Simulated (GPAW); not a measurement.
Crystal: Si2Ni.

```xyz
3
Lattice="0.0000 2.7030 2.7030 2.7030 0.0000 2.7030 2.7030 2.7030 0.0000" Properties=species:S:1:pos:R:3 pbc="T T T"
Ni    0.0000    0.0000    0.0000
Si    4.0545    4.0545    4.0545
Si    1.3515    1.3515    1.3515
```

- Program: GPAW 26.7.0
- Task: relaxation of cell and atoms
- Functional: RPBE
- Dispersion: D4
- Potentials or basis: the program's PAW data sets (release 1.2.1) made for this functional
- Cutoff: 600 eV
- Basis: pw
- k mesh: 9 × 9 × 9
- Occupations: fermi-dirac, width 0.05 eV
- Spin: collinear spin, ferromagnetic start
- Starting moments: [1.0, 0.0, 0.0] μB

At the start: pressure -3.2 GPa; volume 13.17 Å³/atom.

Q: Where does the relaxation end?

A: Over 5 steps the energy falls by 2.7 meV/atom and the volume is 12.88 Å³/atom (-2.2 %); space group Fm-3m (No. 225, to 0.05 Å); moment 0.00 μB per cell.

Step by step:
```csv
step,energy change (eV),largest force (eV/Å),pressure (GPa),volume (Å³)
1,0.0000,0.0000,-3.22,39.50
2,-0.0019,0.0000,-2.83,39.39
3,-0.0048,0.0000,-2.10,39.20
4,-0.0072,0.0000,-1.08,38.94
5,-0.0080,0.0000,0.10,38.64
```

Final structure:
```yaml
crystal:
  lattice:
    - [0.00000, 2.68339, 2.68339]
    - [2.68339, 0.00000, 2.68339]
    - [2.68339, 2.68339, 0.00000]
  atoms:
    - { symbol: Ni, position: [0.00000, 0.00000, 0.00000] }
    - { symbol: Si, position: [0.75000, 0.75000, 0.75000] }
    - { symbol: Si, position: [0.25000, 0.25000, 0.25000] }
```

Caveat: each step starts from the last one's moments, so a moment once lost doesn't come back; the stock nickel data set gives pressures a few GPa off other programs; the real-space grid changes only in steps as the cell moves; pairwise dispersion overbinds metals, which lowers pressure and volume.

Cost: the RPBE+D4 cell relaxation behind this (3 atoms in its input) took 9.6 min (wall time) on one thread of Arm Neoverse V1. The host was shared, so the time is rough.
